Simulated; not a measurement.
**Tuning gaps by epitaxial strain**

Plane-wave DFT, r2SCAN, scalar-relativistic PAW potentials, cutoff 500 eV, no spin-orbit coupling; no spin polarisation. Equal strain along a and b of the conventional cell, c and the atoms relaxed; gaps sought over the whole zone.

| crystal | strain: gap (eV) |
| --- | --- |
| SnO (P4/nmm) | -6.0 %: 0.730; -4.0 %: 0.141; -2.0 %: 0.145; +0.0 %: 0.363; +2.0 %: 0.650; +4.0 %: 0.926; +6.0 %: 1.166 |
| SnO₂ (P4_2/mnm) | -4.5 %: 2.251; -3.0 %: 2.089; -1.5 %: 1.927; +0.0 %: 1.769; +1.5 %: 1.623; +3.0 %: 1.496; +4.5 %: 1.394 |
| ZnS (P6_3mc) | -3.0 %: 2.746; -2.0 %: 2.778; -1.0 %: 2.787; +0.0 %: 2.777; +1.0 %: 2.753; +2.0 %: 2.657; +3.0 %: 2.555 |
| GaAs (P6_3mc) | -1.5 %: 1.048; +0.0 %: 0.964; +1.5 %: 0.834 |
| TiO₂ (I4_1/amd) | -3.0 %: 2.882; -2.0 %: 2.756; -1.0 %: 2.637; +0.0 %: 2.529; +1.0 %: 2.432; +2.0 %: 2.350; +3.0 %: 2.279 |

Q: What are the slopes on either side of zero strain, and why can they differ?

A: SnO (P4/nmm) +109 and +144; SnO₂ (P4_2/mnm) -105 and -97; ZnS (P6_3mc) -10 and -24; GaAs (P6_3mc) -56 and -87; TiO₂ (I4_1/amd) -108 and -97 meV per % (over the first step on the compressive side, then on the tensile side; a positive slope means the gap grows as the plane is stretched). The slope drops from the first side to the second in GaAs (P6_3mc). The gap is the smallest distance between any valence top and conduction valley, so its slope drops where another pair takes over. In GaAs (P6_3mc) the strain keeps the symmetry, so nothing splits at zero; most likely two bands or valleys cross within a step of it. A crossing can only lower the slope, so where it rises, as in SnO (P4/nmm), the cause is curvature. Relaxations kept the strained cell's symmetry, so distortions at large strain weren't sought, and coherent films seldom hold more than 2 to 3 %. The slope of one pair of band edges is as a rule more reliable than the Kohn–Sham gap, while the strain at which pairs cross shifts with the functional.

Cost: about 55 core-minutes for the runs cited, on Intel Xeon Platinum 8488C (Sapphire Rapids), Intel Xeon Processor @ 2.50GHz (Skylake/Cascade Lake), Arm Neoverse V2 and other processors (shared hosts).